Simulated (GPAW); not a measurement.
**Si: relaxation of cell and atoms with RPBE+D4**

The system is Si.

```xyz
1
Lattice="2.6205 0.0000 0.0000 -1.3103 2.2695 0.0000 0.0000 0.0000 2.4664" Properties=species:S:1:pos:R:3 pbc="T T T"
Si    0.0000    0.0000    0.0000
```

This isn't the form of Si at room conditions, which is diamond.

```yaml
Program: GPAW 26.7.0
Task: relaxation of cell and atoms
Functional: RPBE
Dispersion: D4
Potentials_or_basis: the program's PAW data sets (release 1.2.1) made for this functional
Cutoff: 600 eV
Basis: pw
k_mesh: 12 × 12 × 11
Occupations: fermi-dirac, width 0.05 eV
Spin: no spin polarisation
Maxiter: 150
Optimizer: FIRE
Fmax: 0.02 eV/Å
Max_steps: 100
Convergence: density=1e-05 forces=0.0001
```

* Relaxed volume: 14.15 Å³/atom
* Relaxed cell: a = 2.579 Å, b = 2.579 Å, c = 2.457 Å, α = 90.00°, β = 90.00°, γ = 120.00°
* Space group after relaxing (to 0.05 Å): P6/mmm (No. 191)
* Energy gained by relaxing: 9.2 meV/atom
* Ionic steps: 9
* Pressure after relaxing: -0.1 GPa
* Band gap on the k mesh: none (metal or under the smearing width)
* Dispersion energy per atom: -0.942 eV

Step by step:
```
step  energy change (eV)  largest force (eV/Å)  pressure (GPa)  volume (Å³)
   1              0.0000                0.0000           -4.30        14.67
   2             -0.0049                0.0000           -2.99        14.50
   3             -0.0090                0.0000           -0.61        14.21
   4             -0.0074                0.0000            2.20        13.91
   5             -0.0077                0.0000            2.00        13.93
   6             -0.0082                0.0000            1.63        13.97
   7             -0.0088                0.0000            1.11        14.02
   8             -0.0092                0.0000            0.51        14.08
   9             -0.0092                0.0000           -0.11        14.15
```

Final structure:
```xyz
1
Lattice="2.5792 0.0000 0.0000 -1.2896 2.2337 0.0000 0.0000 0.0000 2.4568" Properties=species:S:1:pos:R:3 pbc="T T T"
Si    0.0000    0.0000    0.0000
```

Levels at points of the mesh, in eV from the Fermi level:
```csv
k point,band 1,band 2,band 3,band 4
"(0.00, 0.00, 0.00)",-14.45,7.43,7.97,11.14
"(0.50, 0.50, 0.00)",-7.58,-7.03,5.57,6.67
```

It took 50 s on 1 thread of Arm Neoverse V2, with other jobs on the host, peak memory 0.17 GiB.

Caveat: the real-space grid changes only in steps as the cell moves; pairwise dispersion overbinds metals, which lowers pressure and volume.
